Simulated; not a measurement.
YSb:

```
Sb Y
1.0
     0.00000    3.09500    3.09500
     3.09500    0.00000    3.09500
     3.09500    3.09500    0.00000
Sb Y
1 1
Cartesian
  -0.0049 0.0058 0.0021
  3.0947 3.0965 3.0847
```

The cell isn't the ideal one: atoms moved at random, drawn with an rms of 0.02 Å.

| Item | Value |
| --- | --- |
| Program | unnamed code |
| Task | relaxation of cell and atoms |
| Functional | PBE |
| Dispersion | D4 |
| Potentials or basis | all-electron LAPW, non-relativistic |
| Basis error allowed | 0.001 eV/atom |
| k mesh | 6 × 6 × 6 |
| Occupations | fermi-dirac, width 0.05 eV |
| Spin | non-collinear spin, ferromagnetic start |
| Starting moments | [[0.289, 0.289, 0.289], [0.0, 0.0, 0.0]] μB |
| Hubbard terms | Y d U = 4 eV |

At the start: volume 29.65 Å³/atom.

Task: How do energy, volume and symmetry change on relaxing?

Result: Over 5 steps the energy falls by 40.4 meV/atom and the volume is 32.49 Å³/atom (+9.6 %); space group Fm-3m (No. 225, to 0.05 Å); moment 0.00 μB per cell.

Step by step:
```csv
step,energy change (eV),largest force (eV/Å),volume (Å³)
1,0.0000,0.0795,59.29
2,-0.0651,0.0400,67.77
3,-0.0806,0.0100,65.29
4,-0.0807,0.0004,64.98
5,-0.0808,0.0004,64.98
```

Final structure:
```
Sb Y
1.0
     0.00000    3.19090    3.19092
     3.19090    0.00000    3.19092
     3.19090    3.19090    0.00000
Sb Y
1 1
Direct
  0.00037 0.99833 0.00082
  0.50034 0.49833 0.50084
```

Caveat: U is the effective U less J, on atomic orbitals that reach past the spheres; relativity is left out, which matters for the heavier elements; the U is typed as a test and isn't derived for this compound; the starting moments weren't kept.

A run of the PBE+D4+U cell relaxation behind this (2 atoms in its input) took 14 min of wall time on one thread of Intel Xeon 6975P-C (Granite Rapids), with a peak memory of 2 GiB. The command was `dft run input.yaml --threads 1 --pin off --max-ram 2560MiB --backend cpu --events-out ev --progress --plain --runs-dir out`. The host was shared, so the time is rough. The program was a development build.
